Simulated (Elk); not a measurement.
Crystal: LiF (Griceite).

```xyz
2
Lattice="0.0000 2.0140 2.0140 2.0140 0.0000 2.0140 2.0140 2.0140 0.0000" Properties=species:S:1:pos:R:3 pbc="T T T"
F     2.0140    2.0140    2.0140
Li    0.0000    0.0000    0.0000
```

Base run:

| Item | Value |
| --- | --- |
| Program | Elk 11.2.3 (patched build) |
| Functional | PBE |
| Potentials or basis | APW+lo converged |
| rgkmax | 10 |
| k mesh | 11 × 11 × 11 |
| Occupations | fermi-dirac, width 0.05 eV |
| Spin | no spin polarisation |

Its results: band gap on the k mesh 9.07 eV, direct.

Q: The run is repeated on the same cell with these changes: functional from PBE to PBEsol; muffin-tin radii from F 1.87, Li 1.68 bohr to Li 1.68, F 1.87 bohr. What comes out?

A: Band gap on the k mesh 8.90 eV, direct.

Caveats: an odd mesh through Γ misses points on the zone boundary, where band edges often lie.

Not every run made on this cell is shown here.

Wall time of the runs with 2 atoms in the input: PBEsol single point, 15 s on 4 threads of Intel Xeon 6975P-C (Granite Rapids); PBE single point, 16 s on 4 threads of AMD EPYC 9R14 (Zen 4). Each time covers all that its run computed. The hosts were shared, so the times are rough.
